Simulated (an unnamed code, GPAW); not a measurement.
Cs2HfI6: GLLB-SC, run from Python

These are simulated results from GPAW 26.7.0, not measurements. The cell began as a measured structure and was relaxed with r2SCAN in plane waves (unnamed code). All runs are without spin polarisation.

The symmetry is Fm-3m (No. 225, cubic); a = 11.805 Å in the conventional setting, 45.70 Å³ an atom. Around Cs lie 12 I at 4.17 Å; around Hf lie 6 I at 2.85 Å; around I lie 1 Hf at 2.85 Å and 4 Cs at 4.17 Å.

GLLB-SC is a model potential. Its fundamental gap is the Kohn-Sham gap plus a derivative discontinuity, which the script evaluates at the band edges among the listed k points. Its total energy isn't variational and serves nothing here.

The script, run.py:

```python
import json
from ase import Atoms
from gpaw import GPAW, PW, FermiDirac

atoms = Atoms(['Cs', 'Cs', 'Hf', 'I', 'I', 'I', 'I', 'I', 'I'],
              cell=[[0.0, 5.9025538, 5.9025538], [5.9025538, 0.0, 5.9025538], [5.9025538, 5.9025538, 0.0]],
              scaled_positions=[[0.25, 0.25, 0.25], [0.75, 0.75, 0.75], [0.0, 0.0, 0.0], [0.758249768, 0.241750232, 0.241750232], [0.241750232, 0.758249768, 0.241750232], [0.241750232, 0.758249768, 0.758249768], [0.758249768, 0.241750232, 0.758249768], [0.241750232, 0.241750232, 0.758249768], [0.758249768, 0.758249768, 0.241750232]],
              pbc=True)
calc = GPAW(mode=PW(400), xc='GLLBSC', kpts={'size': (4, 4, 4), 'gamma': True},
            occupations=FermiDirac(0.02), maxiter=100, legacy_gpaw=True, txt='gpaw.txt')
atoms.calc = calc
res = {'energy': atoms.get_potential_energy(force_consistent=True)}
res['electrons'] = calc.get_number_of_electrons()
res['k'] = calc.get_ibz_k_points().tolist()
res['levels'] = [calc.get_eigenvalues(kpt=i).tolist() for i in range(len(res['k']))]
points = [[0.0, 0.0, 0.0], [0.5, 0.0, 0.5], [0.625, 0.25, 0.625], [0.375, 0.375, 0.75], [0.5, 0.5, 0.5], [0.5, 0.25, 0.75], [0.0, 0.5, 0.5]]
bands = calc.fixed_density(kpts=points, symmetry='off', nbands=round(res['electrons']) // 2 + 6, convergence={'bands': -2}, txt='bands.txt')
res['points'] = [bands.get_eigenvalues(kpt=i).tolist() for i in range(len(points))]
homo, lumo = bands.get_homo_lumo()
potential = calc.hamiltonian.xc.response.calculate_discontinuity_potential(homo, lumo)
res['discontinuity'] = bands.hamiltonian.xc.response.calculate_discontinuity(potential)
json.dump(res, open('results.json', 'w'))
print('free energy (eV):', round(res['energy'], 5))
```

Command: `python run.py`.

The log gpaw.txt, trimmed of paths, versions and times, then the last line on the terminal. An iter line gives the energy in eV and the logarithms of the changes of orbitals (plane waves alone) and density (c: converged):

```
___ ___ ___ _ _ _
 |   |   |_  | | | |

 | | | | | . | | | |

 |__ |  _|___|_____|  26.7.0
 |___|_|

Input parameters:
  kpts: {gamma: True,
         size: (4, 4, 4)}
  maxiter: 100
  mode: {ecut: 400.0,
         name: pw}
  occupations: {fixmagmom: False,
                name: fermi-dirac,
                width: 0.02}
  xc: GLLBSC

System changes: positions, numbers, cell, pbc, initial_charges, initial_magmoms

Initialize ...

species:
  Cs:
    name:    Caesium
    Z:       55.0
    valence: 9
    core:    46
    charge:  0.0  # [|e|]
    compensation charges:
      type: gauss
      rc: 0.33  # [Å]
      lmax: 2
    cutoffs:
      filter: 2.06  # [Å]
      core: 2.51  # [Å]
    projectors
    | kind |    occ | energy [eV] | rcut [Å] |

    |------|--------|-------------|----------|

    |   5s |  2.000 |     -26.300 |    1.164 |

    |   6s |  1.000 |      -2.756 |    1.164 |

    |   5p |  6.000 |     -13.212 |    1.058 |

    |    p |        |      13.999 |    1.058 |

    |    d |        |       0.000 |    1.058 |

    Using partial waves for Cs as LCAO basis

  Hf:
    name:    Hafnium
    Z:       72.0
    valence: 12
    core:    60
    charge:  0.0  # [|e|]
    compensation charges:
      type: gauss
      rc: 0.41  # [Å]
      lmax: 2
    cutoffs:
      filter: 2.36  # [Å]
      core: 3.84  # [Å]
    projectors
    | kind |    occ | energy [eV] | rcut [Å] |

    |------|--------|-------------|----------|

    |   5s |  2.000 |     -67.812 |    1.397 |

    |   6s |  2.000 |      -5.662 |    1.397 |

    |   5p |  6.000 |     -36.164 |    1.307 |

    |   6p |  0.000 |      -1.638 |    1.307 |

    |   5d |  2.000 |      -2.986 |    1.334 |

    |    d |        |      24.226 |    1.334 |

    Using partial waves for Hf as LCAO basis

  I:
    name:    Iodine
    Z:       53.0
    valence: 7
    core:    46
    charge:  0.0  # [|e|]
    compensation charges:
      type: gauss
      rc: 0.37  # [Å]
      lmax: 2
    cutoffs:
      filter: 2.06  # [Å]
      core: 2.96  # [Å]
    projectors
    | kind |    occ | energy [eV] | rcut [Å] |

    |------|--------|-------------|----------|

    |   5s |  2.000 |     -20.049 |    1.164 |

    |   5p |  5.000 |     -10.166 |    1.164 |

    |    s |        |       7.162 |    1.164 |

    |    p |        |      17.045 |    1.164 |

    |    d |        |       0.000 |    1.164 |

    Using partial waves for I as LCAO basis

Reference energy: -1993952.785572  # eV

Spin-paired calculation

Convergence criteria:
 Maximum [total energy] change in last 3 cyles: 0.0005 eV / valence electron
 Maximum integral of absolute [dens]ity change: 0.0001 electrons / valence electron
 Maximum integral of absolute [eigenst]ate change: 4e-08 eV^2 / valence electron
 Maximum number of scf [iter]ations: 100
 (Square brackets indicate name in SCF output, whereas a 'c' in
 the SCF output indicates the quantity has converged.)

Symmetries present (total): 48

  ( 1  0  0)  ( 1  0  0)  ( 1  0  0)  ( 1  0  0)  ( 1  0 -1)  ( 1  0 -1)
  ( 1  0 -1)  ( 1 -1  0)  ( 0  1  0)  ( 0  0  1)  ( 1  0  0)  ( 1 -1  0)
  ( 1 -1  0)  ( 1  0 -1)  ( 0  0  1)  ( 0  1  0)  ( 1 -1  0)  ( 1  0  0)

  ( 1  0 -1)  ( 1  0 -1)  ( 1 -1  0)  ( 1 -1  0)  ( 1 -1  0)  ( 1 -1  0)
[... 24 lines left out ...]
  (-1  1  0)  (-1  0  0)  ( 0  0 -1)  ( 0 -1  0)  (-1  1  0)  (-1  0  1)
  (-1  0  0)  (-1  1  0)  ( 0 -1  0)  ( 0  0 -1)  (-1  0  1)  (-1  1  0)

64 k-points: 4 x 4 x 4 Monkhorst-Pack grid + [1/8,1/8,1/8]
8 k-points in the irreducible part of the Brillouin zone
       k-points in crystal coordinates                weights
   0:     0.00000000    0.00000000    0.00000000          1/64
   1:     0.25000000    0.25000000    0.00000000          6/64
   2:     0.25000000    0.25000000    0.25000000          8/64
   3:     0.50000000    0.25000000   -0.25000000          6/64
   4:     0.50000000    0.25000000    0.25000000         12/64
   5:     0.50000000    0.50000000    0.00000000          3/64
   6:     0.50000000    0.50000000    0.25000000         24/64
   7:     0.50000000    0.50000000    0.50000000          4/64

Wave functions: Plane wave expansion
  Cutoff energy: 400.000 eV
  Number of coefficients (min, max): 7391, 7523
  Pulay-stress correction: 0.000000 eV/Ang^3 (de/decut=0.000000)
  Using FFTW library
  ScaLapack parameters: grid=1x1, blocksize=None
  Wavefunction extrapolation:
    Improved wavefunction reuse through dual PAW basis

Occupation numbers: Fermi-Dirac:
  width: 0.0200  # eV

Eigensolver
   Davidson(niter=2)

Densities:
  Coarse grid: 40*40*40 grid
  Fine grid: 80*80*80 grid
  Total Charge: 0.000000

Density mixing:
  Method: separate
  Backend: msr1
  Linear mixing parameter: 0.05
  old densities: 10
  Width of damping distribution: 1.1
  Damping of long wavelength oscillations: 20

Hamiltonian:
  XC and Coulomb potentials evaluated on a 80*80*80 grid
  Using the GLLBSC Exchange-Correlation functional
  External potential:
    NoExternalPotential

XC parameters: GLLBSC functional being used consists of
  -----------------------------------------------------------------------
  | Weight | Module     | Description                                   |

  -----------------------------------------------------------------------
  |  1.000 | SCREENING  | GGA_X_PBE_SOL with 2 nearest neighbor stencil |

  |  1.000 | RESPONSE   | eps=0.0500 eV                                 |

  |  1.000 | XC         | GGA_C_PBE_SOL with 2 nearest neighbor stencil |

  -----------------------------------------------------------------------

Total number of cores used: 1

Number of atoms: 9
Number of atomic orbitals: 47
Number of bands in calculation: 47
Number of valence electrons: 72
Bands to converge: occupied

... initialized

Initializing position-dependent things.

Density initialized from atomic densities
Creating initial wave functions:
  47 bands from LCAO basis set
Positions:
   0 Cs     2.951277    2.951277    2.951277    ( 0.0000,  0.0000,  0.0000)
   1 Cs     8.853831    8.853831    8.853831    ( 0.0000,  0.0000,  0.0000)
   2 Hf     0.000000    0.000000    0.000000    ( 0.0000,  0.0000,  0.0000)
   3 I      2.853888    5.902554    5.902554    ( 0.0000,  0.0000,  0.0000)
   4 I      5.902554    2.853888    5.902554    ( 0.0000,  0.0000,  0.0000)
   5 I      8.951220    5.902554    5.902554    ( 0.0000,  0.0000,  0.0000)
   6 I      5.902554    8.951220    5.902554    ( 0.0000,  0.0000,  0.0000)
   7 I      5.902554    5.902554    2.853888    ( 0.0000,  0.0000,  0.0000)
   8 I      5.902554    5.902554    8.951220    ( 0.0000,  0.0000,  0.0000)

Unit cell:
           periodic     x           y           z      points  spacing
  1. axis:    yes    0.000000    5.902554    5.902554    40     0.1704
  2. axis:    yes    5.902554    0.000000    5.902554    40     0.1704
  3. axis:    yes    5.902554    5.902554    0.000000    40     0.1704

  Lengths:   8.347472   8.347472   8.347472
  Angles:   60.000000  60.000000  60.000000

Effective grid spacing dv^(1/3) = 0.1859

iter:   1   -37.008162
iter:   2   -35.507133   -1.03  -1.20
iter:   3   -36.129578   -0.53  -1.16
iter:   4   -32.935649   -1.50  -1.08
iter:   5   -32.771427   -2.60  -1.46
iter:   6   -32.470099   -2.66  -1.63
iter:   7   -32.425091   -2.86  -1.80
iter:   8   -32.423714   -3.85  -2.40
iter:   9   -32.400424c  -4.22  -2.30
iter:  10   -32.381004   -4.33  -2.27
iter:  11   -32.378345c  -5.28  -2.65
iter:  12   -32.381328c  -5.57  -2.70
iter:  13   -32.383358c  -5.22  -2.91
iter:  14   -32.383606c  -6.26  -3.86
iter:  15   -32.383204c  -7.00  -4.33c
iter:  16   -32.382830c  -7.55c -4.83c

Converged after 16 iterations.

Energy contributions relative to reference atoms: (reference = -1993952.785572)

Kinetic:       +214.332964
Potential:     -209.951712
External:        +0.000000
XC:             -40.069834
Entropy (-ST):   +0.000000
Local:           +3.305752
SIC:             +0.000000
--------------------------
Free energy:    -32.382830
Extrapolated:   -32.382830

GLLBSC response reference energy: 0.89713 eV (from HOMO)

Showing only first 2 kpts
 Kpt  Band  Eigenvalues  Occupancy
  0    34      0.89717    2.00000
  0    35      0.89717    2.00000
  0    36      3.56654    0.00000
  0    37      3.56654    0.00000

  1    34      0.58018    2.00000
  1    35      0.88726    2.00000
  1    36      3.55482    0.00000
  1    37      3.83579    0.00000

Fermi level: 2.04233

Gap: 2.651 eV
Transition (v -> c):
  (s=0, k=0, n=35, [0.00, 0.00, 0.00]) -> (s=0, k=5, n=36, [0.50, 0.50, 0.00])
Direct/indirect transitions are different
Direct gap: 2.668 eV
Transition at: (s=0, k=1, n=35, [0.25, 0.25, 0.00])

free energy (eV): -32.38283
```

The gap in the log is over the mesh alone; results.json adds the listed points. GLLB-SC gives a gap of 3.63 eV (2.651 eV Kohn-Sham over the listed points plus 0.981 eV discontinuity). On the same cell, plane-wave PBE (unnamed code, 4×4×4 k points and the special points) gives a gap of 2.17 eV and r2SCAN a gap of 2.51 eV; on shared hosts these took about 25 and 55 core-seconds on the 9-atom cell. Spin-orbit coupling, left out in all these runs, can cut or reorder the gap by tenths of an eV, up to about 1 eV with Pb or Bi.

No spin-orbit coupling is included; it can move band edges with weight on the heavy atoms by tenths of an eV.
